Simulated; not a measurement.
Program: an electronic-structure code.

The input (input.yaml):

```yaml
crystal:
  lattice:
    - [5.8034, 0.0, 0.0]
    - [-2.9017, 5.025892, 0.0]
    - [0.0, 0.0, 18.2429]
  atoms:
    - { symbol: W, position: [0.0, 0.0, 0.0548158] }
    - { symbol: C, position: [0.33320688, 0.16661072, 0.12713276] }
    - { symbol: W, position: [1.231e-05, -6.551e-05, 0.21166065] }
    - { symbol: C, position: [0.33407792, 0.16710972, 0.27229686] }
    - { symbol: W, position: [0.0, 0.5, 0.0548158] }
    - { symbol: C, position: [0.33335371, 0.66668213, 0.12709858] }
    - { symbol: W, position: [-0.00035541, 0.4998608, 0.21134071] }
    - { symbol: C, position: [0.33325142, 0.66647647, 0.27192439] }
    - { symbol: W, position: [0.5, 0.0, 0.0548158] }
    - { symbol: C, position: [0.8334515, 0.16666369, 0.12714434] }
    - { symbol: W, position: [0.50009927, 0.00033116, 0.21121878] }
    - { symbol: C, position: [0.83279658, 0.16671824, 0.27227887] }
    - { symbol: W, position: [0.5, 0.5, 0.0548158] }
    - { symbol: C, position: [0.83342276, 0.66678384, 0.12713739] }
    - { symbol: W, position: [0.50022798, 0.49989914, 0.21123807] }
    - { symbol: C, position: [0.83285328, 0.66592586, 0.27237817] }
    - { symbol: Hf, position: [0.02737173, 0.63518193, 0.49569994] }
    - { symbol: Cl, position: [-0.33545902, 0.33870404, 0.42944969] }
    - { symbol: Cl, position: [0.38319646, 0.69677611, 0.42632646] }
    - { symbol: Cl, position: [0.0242856, 1.03139246, 0.50001901] }
    - { symbol: Cl, position: [0.03605904, 0.51486431, 0.61675145] }
basis:
  ecutwfc: 420.0
kpoints:
  mp_grid: { grid: [3, 3, 1] }
hamiltonian:
  xc: pbe
  dispersion: d3bj
  pseudopotentials: { kind: paw, paw: { folder: soft_1 } }
scf:
  occupations: { method: gaussian, width: 0.15 }
  lower_state_search: "off"
  max_iter: 5
neb:
  images: 5
  f_tol: 0.05
  initial_path: idpp
  max_iterations: 8
  constraints: [{ sites: [0, 4, 8, 12] }]
  final_atoms:
    - { symbol: W, position: [0.0, 0.0, 0.05481585] }
    - { symbol: C, position: [0.33306303, 0.16615336, 0.12686574] }
    - { symbol: W, position: [0.00218062, 0.00361403, 0.21021644] }
    - { symbol: C, position: [0.33672962, 0.1763152, 0.27257321] }
    - { symbol: W, position: [-1.0e-08, 0.49999998, 0.05481585] }
    - { symbol: C, position: [0.33352816, 0.6672754, 0.12734222] }
    - { symbol: W, position: [0.00394822, 0.50051753, 0.20973533] }
    - { symbol: C, position: [0.33305309, 0.66532363, 0.27932548] }
    - { symbol: W, position: [0.5, 0.0, 0.05481585] }
    - { symbol: C, position: [0.83139126, 0.16494446, 0.12647094] }
    - { symbol: W, position: [0.49902107, -0.00083767, 0.21295562] }
    - { symbol: C, position: [0.84425135, 0.17514546, 0.2719924] }
    - { symbol: W, position: [0.49999999, 0.49999998, 0.05481585] }
    - { symbol: C, position: [0.83341616, 0.66692454, 0.12771554] }
    - { symbol: W, position: [0.49795516, 0.50221348, 0.210043] }
    - { symbol: C, position: [0.83581229, 0.66669565, 0.2754712] }
    - { symbol: Hf, position: [0.29079147, 0.67807203, 0.40528598] }
    - { symbol: Cl, position: [-0.13529337, 0.67399181, 0.36939461] }
    - { symbol: Cl, position: [0.30287365, 0.29743361, 0.43564017] }
    - { symbol: Cl, position: [0.6800551, 1.04127666, 0.44501723] }
    - { symbol: Cl, position: [0.06126669, 0.66860972, 0.51490934] }
  order_check: true
```

Run as:

```bash
$ dft run input.yaml --threads 4 --pin off --max-ram 10240MiB --backend cpu --events-out ev --progress --plain --runs-dir out
```

Task: What happens when this is run?

Result: No converged result was reached.

```
[...]
Error: did not converge after 5 iterations: dr2 = 3.64e-2 (threshold 1.00e-7), under the density mixer `msr1`, which `scf.mixing.algorithm: auto` chose by the deck's other keys (type `scf.mixing.algorithm: msr1` to keep it); raise `scf.max_iter`, which need not help a stalled SCF, or adjust the mixing (`scf.mixing`) or, under a smearing, its width (`scf.occupations.width`, in either direction: another width is another result); this run sums exchange and correlation on more points than the dense …
```

The PBE-D3(BJ) path search behind this (21 atoms in its input) lasted 9.2 s of wall time on 4 threads of Arm Neoverse V1, with a peak memory of 1.5 GiB. The host was shared with other jobs. The program was a development build.
